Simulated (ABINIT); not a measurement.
Runs of ABINIT 10.8.3 (patched build) on LaS. Symmetry: Fm-3m, No. 225, cubic system. The conventional cell has a = 5.854 Å, b = 5.854 Å, c = 5.854 Å, α = 90.00°, β = 90.00°, γ = 90.00°. Around La (site symmetry m-3m) lie 6 S at 2.93 Å. S (site symmetry m-3m) has 6 La at 2.93 Å as nearest neighbours. 

```tsv
task	level	potentials or basis	cell	k mesh	cutoff (eV)	cell freedom (optcell)	optimiser (ionmov)	cutoff smearing ecutsm (Ha)	force stop (Ha/bohr)	fine-grid cutoff	gap on the mesh (eV)	pressure (GPa)
single point	PBEsol	PseudoDojo NC SR PBEsol v0.4.1 standard	as given	6 × 6 × 6	1361	-	-	-	-	-	none	-2.3
relaxation of cell and atoms	LDA	JTH PAW LDA v2.0	relaxed	6 × 6 × 6	544	2	2	0.5	2e-05	1088.46 eV	none	0.0
phonon dispersion	PBEsol	PseudoDojo NC SR PBEsol v0.4.1 standard	as given	4 × 4 × 4, with 4 shifts	1361	-	-	-	-	-	-	(a)
single point	LDA	JTH PAW LDA v2.0	cell relaxed	6 × 6 × 6	544	-	-	-	-	1088.46 eV	none	0.0
```

Alike in all rows: no spin polarisation; smearing fermi-dirac 0.05 eV.

Q: Estimate the missing entries.

A: (a) -2.1.

Caveats: the mesh is coarse for a metal's response (some runs).

A k mesh can miss the band edges, and the runs leave out spin-orbit coupling on La.

A gap of «none» marks a metal or a gap under the smearing width.

Cost: 4 timed runs behind this took 12 s to 18 min of wall time each, on 1 to 4 threads or MPI ranks of Arm Neoverse V1 or Arm Neoverse V2. For example: LDA single point, 12 s on one thread; PBEsol single point, 35 s on 4 MPI ranks; LDA cell relaxation, 65 s on one thread. Each time covers all that its run computed. The hosts were shared with other jobs.
